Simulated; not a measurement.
Which YAML input does this script hand to the engine? (Python API)

The cells in order, each with its output:

**Cell 1**
```python
import dft as az
import numpy as np
```

**Cell 2**
```python
FILLING = "fixed"
MESH = (2, 2, 1)
N_STEPS = 25
TEMPERATURE_K = 300
```

**Cell 3**
```python
system = (
    az.Lattice.from_parameters(3.188316, 3.188316, 5.290074, alpha=90, beta=90, gamma=120)
    .space_group(186)
    .atom("B", [2 / 3, 1 / 3, 0.500407])
    .atom("P", [2 / 3, 1 / 3, 0.874593])
)
```

**Cell 4**
```python
# a small cell and a short run: a test of the set-up, no statistics
calc = (
    system.supercell(2, 1, 1).calculation()
    .functional(az.Functional.LDA)
    .occupations(FILLING)
    .kpoints(*MESH, shift=0.5)
    .basis(39 * az.Ry, xc_grid=1)
    .md("npt_langevin", timestep=8.0, steps=N_STEPS, temperature=TEMPERATURE_K, friction=0.02, pressure=5, initial_velocities="maxwell_boltzmann", seed=308)
)
steps = []


def follow(event):
    if event["event"] != "md_step":
        return
    row = event["data"]
    steps.append(row)
    print(f"t = {row['time_fs']:6.1f} fs  E_pot = {row['lagrangian_ev']:.4f} eV  E_kin = {row['e_kin_ev']:.4f} eV  T = {row['temperature_k']:7.1f} K")
```

**Cell 5**
```python
result = calc.session().plan(threads=1).execute(on_event=follow)
report = result.report
```
Output:
```text
DeckWarning: md: disabling space-group detection — thermal motion breaks the input geometry's symmetry, so no spatial operation reduces the k-mesh or symmetrises the density; time reversal is kept, so that k and −k are solved as one point where they differ and the mesh holds both, and exact exchange and, on two spinor [...]
t =    0.0 fs  E_pot = -3508.4230 eV  E_kin = 0.2714 eV  T =   262.5 K
t =    8.0 fs  E_pot = -3508.3055 eV  E_kin = 0.1445 eV  T =   139.8 K
t =   16.0 fs  E_pot = -3508.3008 eV  E_kin = 0.1280 eV  T =   123.8 K
t =   24.0 fs  E_pot = -3508.3019 eV  E_kin = 0.1320 eV  T =   127.7 K
t =   32.0 fs  E_pot = -3508.3070 eV  E_kin = 0.1394 eV  T =   134.8 K
t =   40.0 fs  E_pot = -3508.2836 eV  E_kin = 0.2023 eV  T =   195.6 K
t =   48.0 fs  E_pot = -3508.2605 eV  E_kin = 0.2062 eV  T =   199.4 K
t =   56.0 fs  E_pot = -3508.2278 eV  E_kin = 0.1685 eV  T =   162.9 K
t =   64.0 fs  E_pot = -3508.3716 eV  E_kin = 0.2714 eV  T =   262.5 K
t =   72.0 fs  E_pot = -3508.4318 eV  E_kin = 0.3000 eV  T =   290.1 K
t =   80.0 fs  E_pot = -3508.2807 eV  E_kin = 0.1548 eV  T =   149.7 K
t =   88.0 fs  E_pot = -3508.4550 eV  E_kin = 0.2307 eV  T =   223.1 K
t =   96.0 fs  E_pot = -3508.4612 eV  E_kin = 0.1936 eV  T =   187.2 K
t =  104.0 fs  E_pot = -3508.3504 eV  E_kin = 0.1611 eV  T =   155.8 K
t =  112.0 fs  E_pot = -3508.4425 eV  E_kin = 0.2107 eV  T =   203.7 K
t =  120.0 fs  E_pot = -3508.4229 eV  E_kin = 0.1674 eV  T =   161.9 K
t =  128.0 fs  E_pot = -3508.3830 eV  E_kin = 0.1755 eV  T =   169.7 K
t =  136.0 fs  E_pot = -3508.4111 eV  E_kin = 0.2484 eV  T =   240.2 K
t =  144.0 fs  E_pot = -3508.3879 eV  E_kin = 0.1869 eV  T =   180.8 K
t =  152.0 fs  E_pot = -3508.4348 eV  E_kin = 0.2557 eV  T =   247.3 K
t =  160.0 fs  E_pot = -3508.4514 eV  E_kin = 0.2487 eV  T =   240.5 K
t =  168.0 fs  E_pot = -3508.4633 eV  E_kin = 0.2093 eV  T =   202.4 K
t =  176.0 fs  E_pot = -3508.4106 eV  E_kin = 0.1523 eV  T =   147.3 K
t =  184.0 fs  E_pot = -3508.5129 eV  E_kin = 0.2357 eV  T =   227.9 K
t =  192.0 fs  E_pot = -3508.4197 eV  E_kin = 0.3218 eV  T =   311.2 K
t =  200.0 fs  E_pot = -3508.3825 eV  E_kin = 0.1935 eV  T =   187.1 K
```

**Cell 6**
```python
result.lattice.cell_ang
```
Output:
```text
array([[ 6.26385444e+00,  0.00000000e+00,  0.00000000e+00],
       [-1.56596361e+00,  2.71232854e+00,  0.00000000e+00],
       [ 3.18194674e-16,  5.51129342e-16,  5.19651338e+00]])
```

**Cell 7**
```python
report["kweights"]
```
Output:
```text
[0.5, 0.5]
```

**Cell 8**
```python
report["n_iterations"], report["closed_by"]
```
Output:
```text
(3, 'deck_thresholds')
```

**Cell 9**
```python
temperature = np.array([s["temperature_k"] for s in steps])
print(f"mean temperature of the second half {temperature[len(steps) // 2 :].mean():.1f} K")
```
Output:
```text
mean temperature of the second half 205.8 K
```

**Cell 10**
```python
print("last positions (A) and velocities (A/fs)")
for site, xyz, vel in zip(result.lattice.sites, steps[-1]["positions_ang"], steps[-1]["velocities_ang_fs"]):
    print(f"{site.symbol:2s}", " ".join(f"{v:8.4f}" for v in xyz), " ", " ".join(f"{v:9.5f}" for v in vel))
```
Output:
```text
last positions (A) and velocities (A/fs)
B    1.4905   0.9331   2.6976     0.00192  -0.00255  -0.00518
B   -0.0421   1.7116   0.0943     0.00153  -0.00355  -0.00320
P    1.4650   0.7670   4.6022    -0.00238  -0.00046   0.00334
P   -0.0887   1.7322   1.9531    -0.00030  -0.00343  -0.00123
B    4.6403   0.8498   2.6592    -0.00268  -0.00105  -0.00322
B    3.0782   1.7082   0.0391    -0.00432  -0.00732   0.00418
P    4.6999   0.8459   4.5535     0.00362  -0.00141  -0.00271
P    3.0861   1.7380   1.9918    -0.00070  -0.00090  -0.00263
```

**Cell 11**
```python
track = np.array([s["positions_ang"] for s in steps])
names = np.array([site.symbol for site in result.lattice.sites])
for name in sorted(set(names)):
    msd = ((track[:, names == name] - track[0, names == name]) ** 2).sum(axis=2).mean(axis=1)
    print(f"mean square displacement of {name} (A^2):", np.round(msd[:: max(len(msd) // 6, 1)], 4))
```
Output:
```text
mean square displacement of B (A^2): [0.     0.005  0.0069 0.017  0.0212 0.0168 0.0191]
mean square displacement of P (A^2): [0.     0.0045 0.0068 0.0083 0.0157 0.0167 0.0212]
```

`input.yaml`:
```yaml
crystal:
  lattice:
    a: 3.188316
    b: 3.188316
    c: 5.290074
    alpha: 90.0
    beta: 90.0
    gamma: 120.0
  space_group: 186
  atoms:
    - { symbol: B, position: [0.6666666666666666, 0.3333333333333333, 0.500407] }
    - { symbol: P, position: [0.6666666666666666, 0.3333333333333333, 0.874593] }
  supercell: [2, 1, 1]
basis:
  ecutwfc: 530.622031796766
  xc_grid: 1
kpoints:
  mp_grid:
    grid: [2, 2, 1]
    shift: [0.5, 0.5, 0.5]
hamiltonian:
  xc: lda
scf:
  occupations:
    method: fixed
md:
  timestep: 8.0
  n_steps: 25
  ensemble: npt_langevin
  temperature: 300.0
  friction: 0.02
  pressure: 5.0
  initial_velocities: maxwell_boltzmann
  seed: 308
```

Notes:
- The settings weren't tested for convergence.
- Energy and stress may still move on a finer k-point mesh.
- This cell is a computed structure, which may not be the phase found in nature.
- Warnings are shown shortened and without file and line.
- A small cell, a coarse mesh and a very short run: it shows the set-up and gives no equilibrium averages.
- Run time: 21 s on 1 thread of Arm Neoverse V2, on a shared host, peak memory 0.36 GiB.

(Lines on the test bed's own set-up are left out of the output.)
